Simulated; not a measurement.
# WN: relativistic levels of theory, part 2 of 2

Aim: hold the cell of WN and change the physics step by step: no relativity; spin-orbit coupling on.

DFT PBE; a database cell (COD). The steps go on from the part before.

## 4. Spin-orbit coupling on, PAW

input.yaml

```yaml
crystal:
  lattice:
    - [2.8899985204, 0.0, 0.0]
    - [-1.4449992602, 2.5028121356, 0.0]
    - [0.0, 0.0, 2.83]
  atoms:
    - { symbol: W, position: [0.3333333333, 0.6666666667, 0.5] }
    - { symbol: "N", position: [0.0, 0.0, 0.0] }
kpoints:
  mp_grid: { grid: [16, 16, 14] }
  band_path:
    path:
      - [0.0, 0.0, 0.0]
      - [0.5, 0.0, 0.0]
      - [0.3333333333, 0.3333333333, 0.0]
      - [0.0, 0.0, 0.0]
      - [0.0, 0.0, 0.5]
      - [0.5, 0.0, 0.5]
      - [0.3333333333, 0.3333333333, 0.5]
      - [0.0, 0.0, 0.5]
      - [0.5, 0.0, 0.5]
    npoints: 5
scf:
  occupations: { method: fermi_dirac, width: 0.03 }
hamiltonian:
  xc: pbe
  pseudopotentials: { kind: paw_fr }
output:
  forces: true
  stress: true
  eigenvalues: true
  efg: { contact_densities: true }
magnetization:
  noncollinear: true
  spin_orbit: true
```

On the command line:

```
dft run input.yaml --threads 1 --pin off --max-ram 2048MiB --backend cpu --events-out ev --progress --plain --runs-dir out
```

The log of the run:

```text
Engine: dft
Pseudopotentials: kind: paw_fr
Pseudopotential: W, paw_fr, valence charge 14, recommended cutoff 420 eV (normal)#standard-fr
Pseudopotential: N, paw_fr, valence charge 5, recommended cutoff 420 eV (normal)#standard-fr
Functional definition: PBE
  parameter kappa = 0.804
  parameter beta = 0.06672455060314922
  exchange = pbe_x(kappa = kappa, mu = beta*pi^2/3)
  correlation = pbe_c(beta = beta)
non-collinear run that drives no moment, with spin-orbit: no starting moment large enough to seed its density (crystal.atoms[].spin), no starting occupations that ask for one, no magnetisation constraint and no magnetic field, so the semilocal B_xc is pinned to zero
Crystal: 2 atoms, lattice volume = 20.470 Å³
Basis set: ecut = 420 eV, 405 PW (Γ), exchange–correlation on 40×40×40 points (8 copies of the dense FFT grid, shifted against one another)
Bands: 28, of which v1, the nominal top of the filled ones, is band 19 counted from 1 (18 counted from 0)
Symmetry: 12 space group operations + 12 with time reversal
Magnetic group: BNS 187.210 (UNI 1440), of the structure as read, at distance tolerance 2.7e-5 Å
k-points: 240 of 3584 (time reversal used)
Projection manifold: j_resolved (fully-relativistic pseudo-atomic orbitals)
Non-local potential: W, projectors of the file, l = 0: 3, l = 1: 4, l = 2: 4, l = 3: 2
Non-local potential: N, projectors of the file, l = 0: 2, l = 1: 4, l = 2: 2
PAW form: soft (Blöchl's): semilocal exchange-correlation on the pseudo side does not see the compensation charge
PAW one-centre angular grid: W, 590 points (default); XC on 64 Gauss nodes
PAW one-centre angular grid: N, 110 points (default); XC on 64 Gauss nodes
Initial density: superposition of atomic densities (chi_scale 0.1, normalization cell, long waves kept (reshape's long-wave potential 0.00 eV rms))
Initial wavefunctions: pseudopotential atomic-orbital guess
Functional: x = pbe(κ = 0.804, μ = 0.2195149727645171), c = pbe(β = 0.06672455060314922)
SCF iter   1: F=—  HF=-10793.918279 eV  |F-HF|=—  |Δ(HF+E_count)|=         —  Δρ=8.74e-2  dr2=1.68e0  dr2_m=0.00e0 (ungated)  ethr=3.10e-3  |M|=0.00e0 ∫|m|=0.00e0 μB  |m|>n=0.0e0 m-floor=0.0e0 τ_xc=0.0e0  β_m=0.30  ⟨swp⟩=6.0  Hψ=33609  notcnv=0
preconditioner: auto → none  [metal: Δε(μ)=0.016 eV  Ē_g=11.856 eV  σ=0.030 eV  W_gap=0.13  n_scr=8 (ndim 8)  ℏωp=27.2 eV  f_vac=0.000  D(μ)=1.14/eV (n_scr^D=8)  sad-step TF]
SCF iter   2: F=—  HF=-10793.635950 eV  |F-HF|=—  |Δ(HF+E_count)|=   2.82e-1  Δρ=4.81e-2  dr2=4.27e-1  dr2_m=0.00e0 (ungated)  ethr=3.10e-3  |M|=0.00e0 ∫|m|=0.00e0 μB  |m|>n=0.0e0 m-floor=0.0e0 τ_xc=0.0e0  β_m=0.45  ⟨swp⟩=2.0  Hψ=10234  notcnv=0  defer=481
SCF iter   3: F=—  HF=-10793.564492 eV  |F-HF|=—  |Δ(HF+E_count)|=   7.15e-2  Δρ=1.61e-2  dr2=2.52e-2  dr2_m=0.00e0 (ungated)  ethr=2.25e-3  |M|=0.00e0 ∫|m|=0.00e0 μB  |m|>n=0.0e0 m-floor=0.0e0 τ_xc=0.0e0  β_m=0.58  ⟨swp⟩=2.6  Hψ=10040  notcnv=0  defer=481
SCF iter   4: F=—  HF=-10793.567352 eV  |F-HF|=—  |Δ(HF+E_count)|=   2.86e-3  Δρ=2.27e-3  dr2=4.08e-4  dr2_m=0.00e0 (ungated)  ethr=1.33e-4  |M|=0.00e0 ∫|m|=0.00e0 μB  |m|>n=0.0e0 m-floor=0.0e0 τ_xc=0.0e0  β_m=0.64  ⟨swp⟩=2.1  Hψ=9836  notcnv=0  defer=491
SCF iter   5: F=—  HF=-10793.567598 eV  |F-HF|=—  |Δ(HF+E_count)|=   2.46e-4  Δρ=3.28e-4  dr2=1.20e-5  dr2_m=0.00e0 (ungated)  ethr=2.15e-6  |M|=0.00e0 ∫|m|=0.00e0 μB  |m|>n=0.0e0 m-floor=0.0e0 τ_xc=0.0e0  β_m=0.77  ⟨swp⟩=2.4  Hψ=9848  notcnv=0  defer=491
SCF iter   6: F=—  HF=-10793.567600 eV  |F-HF|=—  |Δ(HF+E_count)|=   2.05e-6  Δρ=5.66e-5  dr2=8.50e-7  dr2_m=0.00e0 (ungated)  ethr=6.29e-8  |M|=0.00e0 ∫|m|=0.00e0 μB  |m|>n=0.0e0 m-floor=0.0e0 τ_xc=0.0e0  β_m=0.70  ⟨swp⟩=2.0  Hψ=8830  notcnv=0  defer=491
SCF iter   7: F=-10793.567600 eV  HF=-10793.567600 eV  |F-HF|=5.61e-9  |Δ(HF+E_count)|=   1.85e-7  Δρ=8.47e-6  dr2=1.37e-8  dr2_m=0.00e0 (ungated)  ethr=5.26e-10  |M|=0.00e0 ∫|m|=0.00e0 μB  |m|>n=0.0e0 m-floor=0.0e0 τ_xc=0.0e0  ⟨swp⟩=10.2  Hψ=29244  notcnv=0
SCF 1 converged in 7 iterations: F = -10793.567600 eV  dr2 = 1.37e-8
NSCF: frozen V_eff on 41 k-points
SCF converged after 7 iterations
Magnetization: |M| = 0.0000 μB,  M = (+0.0000, +0.0000, +0.0000) μB
Absolute magnetization: 0.0000 μB (∫|m|)
  site 0: m = (+0.0000, +0.0000, +0.0000) μB, |m| = 0.0000 μB  (R = 0.90 Å)
  site 1: m = (+0.0000, +0.0000, +0.0000) μB, |m| = 0.0000 μB  (R = 0.90 Å)
Free energy (F): -10793.567600 eV
Harris-Foulkes:  -10793.567600 eV  (|F-HF|=5.61e-9)
Internal energy: -10793.564779 eV  (E = F + TS)
E sigma→0 (E₀):  -10793.566189 eV
Entropy (-TS):   -0.002821 eV (-1.410 meV/atom)
Fermi energy:    22.949981 eV
--- Per-component energies (eV) ---
  E_band       = -46.934463
  E_kinetic    = 585.063579
  E_local      = -699.638910  (includes V_loc(G=0)·N_el)
  E_nonlocal   = 40.898111
  E_hartree    = 243.187783
  E_xc         = -327.786708
  E_vxc        = -316.580693  (∫ρ·V_xc dr)
  E_paw        = -8710.534872  (= ΣΔE_a)
  E_vpaw       = -143.052611  (= ΣTr[D̂ρ^β])
  E_aug_tail   = 0.000027  (compensation charges beyond the density's cutoff)
  E_ewald      = -1924.753788
  E_smearing   = -0.002821  (= −TS)
  E_closure    = 0.000000  (closes the sum)
  Σ components = -10793.567600   (vs F -10793.567600, Δ=0.00e0)
--- Forces (eV/Å), atoms counted from 1 ---
  atom   1  W      0.00000000     0.00000000     0.00000000
  atom   2  N      0.00000000     0.00000000     0.00000000
  max |Σ_I F_I| component: 4.63e-16 eV/Å
--- Stress (GPa, compression-positive) ---
        0.275148      -0.000000      -0.000000
        0.000000       0.275148      -0.000000
       -0.000000      -0.000000      14.564436
  P = ⅓ Tr σ = 5.0382 GPa (50.382 kbar)
--- PAW observables at the nuclei: V_zz in 10²¹ V/m², potentials from the cell's mean, atoms counted from 1 ---
  atom   1  W  V_zz =   +14.691552   η = 0.0000   by run symmetry: allowed
            electrostatic potential = -14876.330080 V   contact ρ = 8899383.574001 e/Å³
  atom   2  N  V_zz =    +0.309502   η = 0.0000   by run symmetry: allowed
            electrostatic potential = -530.346541 V   contact ρ = 1414.213930 e/Å³
--- Band table (eV; the first three rows and the last of 240) ---
  k-point 0: bands = ["-52.5981", "-52.5981", "-23.8477", "-23.8477", "-14.0852", "-14.0852", "-13.8155", "-13.8155", "3.3541", "3.3541", "16.4762", "16.4762", "16.6126", "16.6126", "16.6427", "16.6427", "18.4906", "18.4906", "23.8327", "23.8327", "24.2420", "24.2420", "24.2697", "24.2697", "24.8591", "24.8591", "24.8906", "24.8906"]
  k-point 1: bands = ["-52.5959", "-52.5959", "-23.8547", "-23.8547", "-14.1194", "-14.1194", "-13.8111", "-13.8111", "3.4608", "3.4608", "16.3338", "16.3338", "16.5007", "16.5460", "16.6875", "16.6875", "18.6798", "18.6798", "23.3517", "23.5762", "23.5762", "23.9442", "24.0537", "24.0537", "25.0170", "25.3362", "25.3362", "25.6294"]
  k-point 2: bands = ["-52.5897", "-52.5897", "-23.8744", "-23.8744", "-14.2132", "-14.2132", "-13.7987", "-13.7987", "3.7677", "3.7677", "15.6137", "15.6137", "16.6119", "16.7046", "16.8058", "16.8058", "19.2280", "19.2280", "22.3966", "22.7139", "22.7139", "22.9838", "24.5576", "24.5576", "25.4151", "25.7066", "25.7066", "26.0143"]
  k-point 239: bands = ["-52.4840", "-52.4840", "-24.1669", "-24.1515", "-14.7657", "-14.7417", "-14.4600", "-14.3868", "5.5679", "5.5876", "12.8377", "12.9108", "14.2280", "14.6948", "17.2309", "17.3344", "20.4551", "20.5138", "24.7710", "25.3993", "25.5576", "25.8762", "27.1148", "27.8375", "28.6200", "28.8890", "30.5477", "30.5534"]
```

Wall time 27 s (1 thread, shared host).

Read from it: pressure 5.04 GPa; no gap; Vzz W1 14.69 (η = 0.00), N2 0.31 (η = 0.00) (10²¹ V/m²).

## 5. Side by side

| run | pressure (GPa) | Vzz W1 (10²¹ V/m²) | Vzz N2 (10²¹ V/m²) | SCF cycles, all passes | time |
| --- | --- | --- | --- | --- | --- |
| no relativity, LAPW | 23.73 | – | – | 8 | 65 s |
| spin-orbit coupling on, LAPW | 5.22 | – | – | 8 | 6.1 min |
| spin-orbit coupling on, PAW | 5.04 | 14.69 | 0.31 | 7 | 27 s |

## 6. Results

This closing draws on all 2 parts.

| quantity | value |
| --- | --- |
| pressure, no relativity, LAPW | 23.73 GPa |
| pressure, spin-orbit coupling on, LAPW | 5.22 GPa |

Going from no relativity to the run with spin-orbit coupling (scalar and spin-orbit effects together) moves the pressure by -18.50 GPa; the heaviest element has Z = 74. With spin-orbit coupling: in pressure, PAW differs from LAPW by -0.19 GPa. WN has an odd count of electrons, so a run without spin can force a false metal and spoil its energy.
